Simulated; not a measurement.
**MgO: Li on a Mg site**

Theory: DFT LDA, scalar-relativistic, plane waves, PAW. (420 eV cutoff, 2×2×2 k-mesh, shifted by half a step, Gaussian smearing of 0.01 eV, collinear spin in charge 0 alone)

Host crystal, relaxed:

```xyz
2
Lattice="0.0000 2.0796 2.0796 2.0796 0.0000 2.0796 2.0796 2.0796 0.0000" Properties=species:S:1:pos:R:3 pbc="T T T"
Mg    0.0000    0.0000    0.0000
O     2.0796    2.0796    2.0796
```

Supercell of 32 atoms, rows in host cell vectors: -1 3 -1; -1 -1 -1; -1 -1 3. Atoms relax at the host's cell from a start displaced at random by 0.06 Å near the defect, so other minima may exist. The cell is small, so energies carry finite-size errors of tenths of an eV. The host's Kohn–Sham gap is 5.03 eV.

Defect: Li on a Mg site, charge -1.

Command:

```bash
dft run input.yaml --threads 4 --pin off --max-ram 8192MiB --backend cpu --events-out ev --progress --plain --runs-dir out
```

The input:

```yaml
crystal:
  lattice:
    - [4.1591586629, -4.1591586629, 4.1591586629]
    - [-4.1591586629, -4.1591586629, -4.1591586629]
    - [4.1591586629, 4.1591586629, -4.1591586629]
  atoms:
    - { symbol: Li, position: [0.7453127083, 0.2462494361, -0.0028710136] }
    - { symbol: Mg, position: [-0.0023771668, 0.2500875039, 0.7531957163] }
    - { symbol: Mg, position: [-0.0023441295, 0.0027416316, 0.000535635] }
    - { symbol: Mg, position: [0.2503083624, 0.2500802232, 0.5005301085] }
    - { symbol: Mg, position: [0.2555988299, 0.0027641892, 0.7531602314] }
    - { symbol: Mg, position: [0.2502878758, 0.7500934847, 0.0004928735] }
    - { symbol: Mg, position: [0.5029897751, 0.2501134612, 0.2478358293] }
    - { symbol: Mg, position: [0.50293971, 0.0027206501, 0.5058227413] }
    - { symbol: Mg, position: [0.5029368334, 0.7554010508, 0.753169752] }
    - { symbol: Mg, position: [0.5029807698, 0.4974056674, 0.000540152] }
    - { symbol: Mg, position: [0.7503160158, 0.002781813, 0.2478724235] }
    - { symbol: Mg, position: [0.7502695482, 0.7500804331, 0.5005407315] }
    - { symbol: Mg, position: [0.7502668245, 0.497388477, 0.7532136306] }
    - { symbol: Mg, position: [-0.0024386013, 0.7446629162, 0.2478274697] }
    - { symbol: Mg, position: [-0.0024025881, 0.4974118567, 0.4951525225] }
    - { symbol: Mg, position: [0.2449008336, 0.4974053415, 0.2478246827] }
    - { symbol: O, position: [0.5003955508, 0.2497893851, 0.7451008361] }
    - { symbol: O, position: [0.7502829864, 0.2500750863, 0.5005095922] }
    - { symbol: O, position: [0.7478314514, -0.0050253188, 0.7473547291] }
    - { symbol: O, position: [0.0076816621, 0.2510307986, 0.2559085905] }
    - { symbol: O, position: [0.0002726469, 9.51887e-05, 0.5005078384] }
    - { symbol: O, position: [0.0002876354, 0.7500777627, 0.7505256636] }
    - { symbol: O, position: [0.2502663128, 0.2500744909, 0.0004968726] }
    - { symbol: O, position: [0.2502920372, 6.83146e-05, 0.2505348584] }
    - { symbol: O, position: [0.2502349231, 0.7500546367, 0.5004887224] }
    - { symbol: O, position: [0.2502956764, 0.5000916411, 0.7505271316] }
    - { symbol: O, position: [0.5029224851, -0.004513428, 0.0057073887] }
    - { symbol: O, position: [0.5002914847, 0.7501247276, 0.2505464078] }
    - { symbol: O, position: [0.5002897902, 0.5001110798, 0.5005625159] }
    - { symbol: O, position: [0.7502712897, 0.7500565114, 0.0005248607] }
    - { symbol: O, position: [0.7449606903, 0.5066756324, 0.2550697978] }
    - { symbol: O, position: [0.0054363326, 0.5069725949, 0.0022630507] }
  host:
    lattice:
      - [0.0, 2.0795793314, 2.0795793314]
      - [2.0795793314, 0.0, 2.0795793314]
      - [2.0795793314, 2.0795793314, 0.0]
    atoms:
      - { symbol: Mg, position: [0.0, 0.0, 0.0] }
      - { symbol: O, position: [0.5, 0.5, 0.5] }
total_charge: -1
basis:
  ecutwfc: 420
  xc_grid: 2
kpoints:
  mp_grid: { grid: [2, 2, 2], shift: [0.5, 0.5, 0.5] }
hamiltonian:
  xc: lda
scf:
  occupations: { method: gaussian, width: 0.01 }
output:
  forces: true
  stress: false
  eigenvalues: true
  charged_corrections:
    defect_position: [0.75, 0.25, 0.0]
    epsilon: [[9.7588, 0.0, 0.0], [0.0, 9.7588, 0.0], [0.0, 0.0, 9.7588]]
  write_density: true
  write_potential: true
  elf: true
  volumetric_format: npy
relax:
  adjacent_minimum: "off"
  f_tol: 0.025
  max_steps: 45
```

From the output:

```
Warning: RAYON_NUM_THREADS=4 ignored (pool sized by the plan → 4); use --threads N
Crystal: 32 atoms, lattice volume = 287.791 Å³
Basis set: ecut = 420 eV, 5481 PW (Γ), exchange–correlation on 100×100×100 points (8 copies of the dense FFT grid, shifted against one another)
Bands: 157, of which v1, the nominal top of the filled ones, is band 125 counted from 1 (124 counted from 0)
Symmetry: 1 space group operations
Space group: P1 (ITA 1), of the structure as read, at distance tolerance 6.6e-5 Å
k-points: 4 of 8 (time reversal used)
relax step   1: F+E_penalty+E_count = -37649.64459851 eV  Δ(F+E_penalty+E_count) = +0.000e0 eV  max|allowed force component| = 6.859e-1 eV/Å  Δτ_max = 0.0000 Å
relax step   2: F+E_penalty+E_count = -37649.67412865 eV  Δ(F+E_penalty+E_count) = -2.953e-2 eV  max|allowed force component| = 3.701e-1 eV/Å  Δτ_max = 0.0259 Å
relax step   3: F+E_penalty+E_count = -37649.69193903 eV  Δ(F+E_penalty+E_count) = -1.781e-2 eV  max|allowed force component| = 1.404e-2 eV/Å  Δτ_max = 0.0295 Å
relax step   4: F+E_penalty+E_count = -37649.69194015 eV  Δ(F+E_penalty+E_count) = -1.119e-6 eV  max|allowed force component| = 1.358e-2 eV/Å  Δτ_max = 0.0000 Å
SCF converged after 4 iterations
Free energy (F): -37649.691940 eV
E sigma→0 (E₀):  -37649.691940 eV
Fermi energy:    10.957653 eV
```

The relaxation gained 0.05 eV in 4 steps. The run took 66 s on 4 threads of AMD EPYC (Zen 3), with other jobs on the host, peak memory 1.1 GiB.